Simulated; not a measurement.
**KTaF6: a ladder of calculations**

Cell of run 1: a computed structure from the Materials Project (it need not be an observed phase).

Space group P-4c2 (No. 116); a = 5.2320, c = 9.6523 Å.

```csv
site,Wyckoff,site symmetry,x,y,z
K,2c,-4..,0.0000,0.0000,0.0000
Ta,2b,2.22,0.5000,0.5000,0.2500
F5,4e,..2,0.2405,0.2405,0.2500
F9,8j,1,0.3154,0.6823,0.1109
```

One atom of each set is listed.

All runs are DFT with the program (plane waves and PAW, scalar-relativistic unless spin–orbit coupling is named, Γ-centred meshes, Fermi–Dirac smearing where given) in this cell.

Run 1: PBE, gradients read without the response of the cores, atoms as given; 420 eV, 4×4×2 k-points, smearing 0.02 eV.
Run 2: r2SCAN, gradients read without the response of the cores, atoms as given; 500 eV, 4×4×2 k-points, smearing 0.02 eV.
Run 3: PBE with spin–orbit coupling, gradients read without the response of the cores, atoms as given; 420 eV, 4×4×2 k-points, smearing 0.02 eV.

```json
{"run": "1", "K V_zz (η)": "0.65 (0.00)", "Ta V_zz (η)": "-3.28 (0.81)", "F5 V_zz (η)": "4.16 (0.29)", "F9 V_zz (η)": "4.44 (0.13)"}
{"run": "2", "K V_zz (η)": "?", "Ta V_zz (η)": "?", "F5 V_zz (η)": "?", "F9 V_zz (η)": "?"}
{"run": "3", "K V_zz (η)": "0.65 (0.00)", "Ta V_zz (η)": "-3.31 (0.80)", "F5 V_zz (η)": "4.22 (0.28)", "F9 V_zz (η)": "4.50 (0.12)"}
```

V_zz in 10²¹ V/m².

(1) Estimate the row of run 2.

## Answers

(1) K: 0.72 (0.00); Ta: -3.22 (0.94); F5: 4.37 (0.26); F9: 4.59 (0.13). It lies nearest to run 1, from whose tensors on these sites it differs by 0.21 at most (largest principal value of the difference, on Ta). Taken one at a time, the functional (r2SCAN with its higher cutoff) moves the tensors on these sites by up to 0.21 (largest principal value of the change, on Ta), spin–orbit coupling by 0.06 (F9).

Timing: 3 timed runs behind this (inputs of 16 atoms) took 14 s to 2.9 min of wall time each, on one thread of Intel Xeon Platinum 8488C (Sapphire Rapids). Launch command: `dft run input.yaml --threads 1 --pin off --max-ram 3072MiB --backend cpu --events-out ev --progress --plain --runs-dir out`. The hosts were shared, so the times are rough. The program was a development build.
